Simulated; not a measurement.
# GaGeTe: experiment and calculation

**What was measured.**

From “Layered topological semimetal GaGeTe: new polytype with non-centrosymmetric structure”, 2022, arxiv:2207.02576, for a powder of GaGeTe at 300 K: lattice constant a 4.048 Å; lattice constant c 34.734 Å.

The runs below are set against these values where they give the same quantity.

Method: DFT PBEsol, scalar-relativistic, plane waves, PAW.

Cutoff 420 eV; k points 12×12×12 on the computed 6-atom cell (Γ-centred); Gaussian smearing, width 0.01 eV; no spin polarisation.

Relaxed structure, symmetry kept:

```cif
data_structure
_symmetry_space_group_name_H-M 'R-3m:H'
_symmetry_Int_Tables_number 166
_cell_length_a 4.0497
_cell_length_b 4.0497
_cell_length_c 34.9317
_cell_angle_alpha 90.000
_cell_angle_beta 90.000
_cell_angle_gamma 120.000
_cell_volume 496.13
loop_
_atom_site_label
_atom_site_type_symbol
_atom_site_symmetry_multiplicity
_atom_site_Wyckoff_symbol
_atom_site_fract_x
_atom_site_fract_y
_atom_site_fract_z
_atom_site_occupancy
Ga1 Ga 6 c 0.33333 0.66667 0.91893 1
Ge1 Ge 6 c 0.33333 0.66667 0.98855 1
Te1 Te 6 c 0.33333 0.66667 0.78404 1
```

| Property | Result |
| --- | --- |
| Space group | R-3m (No. 166) |
| Volume per atom | 27.56 Å³ |
| Formation energy from the elements' standard states (uncorrected) | -0.210 eV/atom |
| Kohn–Sham band gap | 0.12 eV, direct at T |
| Löwdin character of the top 1 eV of the valence band | Te 5p 42 %, Ge 4p 40 %, Ga 4p 11 % |
| Löwdin character of the lowest 1 eV of the conduction band | Te 5p 25 %, Ga 4s 21 %, Ge 4p 18 %, Ga 4p 15 %, Ge 4s 12 %, unprojected 7 % |
| Electron masses at the edge by Cartesian direction of the standard setting (m_e; degenerate bands sorted by energy; no spin-orbit coupling) | x: 0.048; y: 0.048; z: 0.040 |
| Hole masses at the edge by Cartesian direction of the standard setting (m_e; degenerate bands sorted by energy; no spin-orbit coupling) | x: 0.69; y: 0.69; z: 0.028 |
| Bader charges (e) | Ga (2 in the cell) 0.48, Ge (2 in the cell) -0.06, Te (2 in the cell) -0.43 |

Spin-orbit coupling is left out, which matters for the bands of heavy elements. Each cell of GaGeTe holds layers, and where no dispersion correction was added their binding is poorly described.

Measured lattice constant a of GaGeTe: 4.048 Å (300 K; powder; the paper above). This calculation gives 4.050 Å (0.0 %). A measured lattice constant c of GaGeTe is 34.734 Å (300 K; powder; the paper above); the calculated 34.932 Å misses it by +0.6 %. The calculation is for 0 K without zero-point motion.

Cost: 3 runs of about 11 core-minutes in all, on Intel Xeon Platinum 8259CL (Skylake/Cascade Lake) (shared hosts).